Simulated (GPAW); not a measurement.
Here is a GPAW 26.7.0 calculation.

run.py

```python
from ase.calculators.mixing import SumCalculator
from ase.filters import FrechetCellFilter
from ase.io import read, write
from ase.optimize import LBFGS
from dftd4.ase import DFTD4
from gpaw import GPAW, PW

atoms = read('TaS2.xyz')

calc = GPAW(mode=PW(600),
            xc='PBE',
            kpts={'size': (6, 6, 2), 'gamma': True},
            occupations={'name': 'fermi-dirac', 'width': 0.05},
            nbands=45,
            convergence={'density': 1e-05, 'energy': 1e-05},
            maxiter=150,
            txt='gpaw.txt')
atoms.calc = SumCalculator([calc, DFTD4(method='pbe')])
opt = LBFGS(FrechetCellFilter(atoms), trajectory='relax.traj', logfile='-')
done = opt.run(fmax=0.05, steps=40)
calc.write('gs.gpw')
write('result.traj', atoms)
print('Converged:', done)
print('Cell:', atoms.cell.cellpar().round(4))
print('Volume:', round(atoms.get_volume(), 4))
print(atoms.get_scaled_positions().round(5))
```

TaS2.xyz

```xyz
6
Lattice="3.3385202152 0.0000000000 0.0000000000 -1.6692601076 2.8912433174 0.0000000000 0.0000000000 0.0000000000 12.5510734900" Properties=species:S:1:pos:R:3 pbc="T T T"
Ta     0.0000000000      0.0000000000      9.4133051175
Ta     0.0000000000      0.0000000000      3.1377683725
S     -0.0000000002      1.9274955450      4.6874145243
S      1.6692601078      0.9637477724     10.9629512693
S      1.6692601078      0.9637477724      7.8636589657
S     -0.0000000002      1.9274955450      1.5881222207
```

Potentials or basis: GPAW PAW data sets (gpaw-data 1.2.1), pw.

Launch:

```bash
$ OMP_NUM_THREADS=1 python run.py
```

Estimate the space group after relaxing (to 0.05 Å).

P6_3/mmc (No. 194).

What does it give for the band gap on the k mesh?

None (metal or under the smearing width).

Predict the dispersion energy per atom.

-0.333 eV.

The path:
```
step  energy change (eV)  largest force (eV/Å)  pressure (GPa)  volume (Å³)
   1              0.0000                0.3021           -0.71       121.15
   2             -0.0063                0.2241           -0.99       121.07
   3             -0.0202                0.0466           -1.81       120.54
   4             -0.0232                0.0738           -1.74       120.22
   5             -0.0334                0.0807           -0.84       118.53
   6             -0.0355                0.0162           -0.26       117.94
   7             -0.0363                0.0427            0.09       117.69
   8             -0.0372                0.0847            0.30       117.49
   9             -0.0400                0.1598            0.66       116.92
  10             -0.0454                0.2328            1.04       115.78
  11             -0.0532                0.2413            1.15       114.14
  12             -0.0589                0.1434            0.69       113.32
  13             -0.0615                0.0243            0.09       113.35
```

Caveat: the k mesh is coarse (spacing up to 0.36 Å⁻¹), so the values aren't converged; the real-space grid changes only in steps as the cell moves. Spin-orbit coupling is left out, which matters for the levels of Ta.

Timing: the PBE+D4 cell relaxation behind this (6 atoms in its input) took 14 min of wall time on one thread of Arm Neoverse V2. The host was shared with other jobs.
